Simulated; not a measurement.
**Compressing MgRh: a fit and a missing row**

MgRh, Pm-3m, a = 3.122 Å. The structure is a COD entry; whether it is the stable form wasn't checked. The program: PBE, PAW, 420 eV, Γ-centred 14×14×14 mesh on 2 atoms, Gaussian smearing 0.10 eV; no spin polarisation. Symmetry fixes shape and atoms, so the cell is only scaled; pressure is positive in compression.

```
V (Å³/atom) P (GPa)
     13.393    19.64
     13.849        ?
     14.306     8.19
     14.762     3.75
     15.219    -0.02
     15.676    -3.21
     16.132    -5.92
     16.741    -8.89
```

Task: Take V0 = 15.219 Å³/atom, count pressures from its P0 = -0.02 GPa, fit the third-order Birch–Murnaghan form to the other rows, and predict the missing pressure.

Result: With the Eulerian strain f = ½[(V0/V)^(2/3) − 1] and y = (P − P0)/[3f(1 + 2f)^(5/2)], the form is the line y = B0 + 1.5 B0 (B0′ − 4) f. Rows (f, y): 0.04447, 119.1; 0.02105, 117.3; 0.01027, 116.3; -0.00977, 114.3; -0.01905, 113.8; -0.03078, 112.6. Means f = 0.002698, y = 115.57; Σ(Δf)² = 0.003888, ΣΔfΔy = 0.3385; the slope is their ratio. y = 115.3 + 87.05 f GPa, so B0 = 115.3 GPa and B0′ = 4 + 2 × (87.05)/(3 × 115.3) = 4.50. At V = 13.849, f = 0.03245, y = 118.12 and P = 13.44 GPa. The run gave 13.43 GPa, so the fit is 0.01 GPa too high, within twice the rms miss on the fitted rows (0.007 GPa).

Wall times with 2 atoms in the input, where recorded: PBE single point (7 runs), 2.4 to 3 s each on one thread (processor not recorded); PBE cell relaxation, 3.5 s on 4 threads of AMD EPYC 7R43 (Zen 3). This isn't a like-for-like benchmark. Some hosts were shared, so the times are rough. The program was a development build.
